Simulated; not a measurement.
**TiMo: squeezing one contact**

An exercise on one series of results from a longer session: the logs are not shown, and one member is left open.

Method: DFT PBE, with the methods named in each step.

## The system as given

Symmetry: Cmmm, No. 65, orthorhombic system. The conventional cell has a = 3.187 Å, b = 4.721 Å, c = 4.251 Å, α = 90.00°, β = 90.00°, γ = 90.00°. Ti (site symmetry mmm) has 4 Mo at 2.66 Å and 4 Ti at 2.85 Å as nearest neighbours. Mo (site symmetry mmm) has 4 Ti at 2.66 Å and 4 Mo at 2.85 Å as nearest neighbours.

Structure file:

```
CELL_PARAMETERS angstrom
1.59357 -2.36042 0.00000
1.59357 2.36042 0.00000
0.00000 0.00000 4.25072
ATOMIC_POSITIONS crystal
Ti 0.50000 0.50000 0.50000
Mo 0.00000 0.00000 0.00000
```

Atoms are numbered in the order of the input: Ti1, Mo2.

Set-up of the first run:

Input file input.yaml:

```yaml
crystal:
  lattice:
    - [1.593572, -2.3604228448, 0.0]
    - [1.593572, 2.3604228448, 0.0]
    - [0.0, 0.0, 4.2507215034]
  atoms:
    - { symbol: Ti, position: [0.5, 0.5, 0.5] }
    - { symbol: Mo, position: [0.0, 0.0, 0.0] }
kpoints:
  mp_grid: { grid: [11, 11, 7] }
scf:
  occupations: { method: fermi_dirac, width: 0.05 }
hamiltonian:
  xc: pbe
  pseudopotentials: { kind: all_electron, lapw: { basis_error: 0.001 } }
output:
  forces: true
  stress: true
  eigenvalues: true
  populations: true
```

Command:

```
dft run input.yaml --threads 1 --pin off --max-ram 2048MiB --backend cpu --events-out ev --progress --plain --runs-dir out
```

Among the steps run: The bond as given, LAPW; Shortest bond scaled by 1, crystal datasets; Shortest bond scaled by 1.1, LAPW; Shortest bond scaled by 0.82, LAPW; Shortest bond scaled by 0.76, LAPW; Shortest bond scaled by 0.76, norm-conserving; Shortest bond scaled by 0.7, LAPW; Shortest bond scaled by 0.7, crystal datasets.

One of the session's tables, all rows but one given; the rest of the session is left out.

| method | length (Å) | force along the bond (eV/Å) | pressure (GPa) | largest force (eV/Å) |
| --- | --- | --- | --- | --- |
| LAPW | 1.860 | 8.250 | 35.17 | 8.596 |
| LAPW | 2.019 | 5.279 | 20.65 | 5.475 |
| LAPW | 2.178 | 3.576 | 11.33 | 3.633 |
| LAPW | 2.656 | 0.000 | -0.22 | 0.000 |
| LAPW | 2.922 | ? | ? | ? |
| PAW | 1.860 | 8.180 | 34.96 | 8.529 |
| PAW | 2.019 | 5.262 | 20.61 | 5.459 |
| PAW | 2.178 | 3.573 | 11.34 | 3.631 |
| PAW | 2.656 | 0.000 | -0.21 | 0.000 |
| PAW | 2.922 | -1.794 | 3.28 | 1.799 |
| PAW (partial_waves polarizable) | 1.860 | 8.175 | 34.95 | 8.525 |
| crystal datasets | 1.860 | 8.251 | 35.17 | 8.598 |
| crystal datasets | 2.656 | 0.000 | -0.22 | 0.000 |
| norm-conserving | 2.019 | 5.322 | 20.77 | 5.518 |

Estimate the missing values for LAPW, 2.922.

As computed: force along the bond (eV/Å): -1.796; pressure (GPa): 3.28; largest force (eV/Å): 1.800. In the column «force along the bond (eV/Å)» it is the lowest.

Limits of these values: Rows by PAW come from runs of the same series that aren't printed here. Warnings in the runs' records: gradients without spin orbit, crystal datasets made.

Cost: 14 timed runs behind this (inputs of 2 atoms) took 5.7 s to 3.2 min of wall time each (median 21 s), on one thread of Arm Neoverse V2. The hosts were shared with other jobs. The program was a development build.
